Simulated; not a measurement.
BP:

```
CELL_PARAMETERS angstrom
3.18832 0.00000 0.00000
-1.59416 2.76116 0.00000
0.00000 0.00000 5.29007
ATOMIC_POSITIONS crystal
P 0.33333 0.66667 0.37459
P 0.66667 0.33333 0.87459
B 0.33333 0.66667 0.00041
B 0.66667 0.33333 0.50041
```

Measurements of this composition are mostly on another form, of space group No. 216.

Base run:

- Program: an electronic-structure code
- Functional: r2SCAN
- Potentials or basis: all-electron LAPW, scalar-relativistic
- Cutoff: 256 eV (chosen from the basis error)
- Basis error allowed: 0.002 eV/atom
- k mesh: 10 × 10 × 5
- Occupations: fermi-dirac, width 0.05 eV
- Spin: no spin polarisation

Its results: band gap on the k mesh 1.33 eV, indirect (least direct gap 2.90 eV); pressure 0.4 GPa; largest force 0.004 eV/Å.

After a change of settings the same cell gave: band gap on the k mesh 1.17 eV, indirect (least direct gap 2.75 eV); pressure 1.6 GPa; largest force 0.004 eV/Å. Which change was it?
A. functional from r2SCAN to PBE
B. functional from r2SCAN to LDA
C. functional from r2SCAN to PBEsol

A.

r2SCAN gives the wider gap, since meta-GGAs in the generalised Kohn-Sham scheme recover part of the derivative discontinuity.

Caveats: the mesh misses the band edges, which the band path finds closer together.

Wall times with 4 atoms in the input: LDA band structure, 11 s; PBEsol band structure, 11 s; r2SCAN band structure, 12 s; PBE band structure, 12 s. They ran on 2 threads of Arm Neoverse V1. Each time covers all that its run computed. The hosts were shared, and the program was a development build.
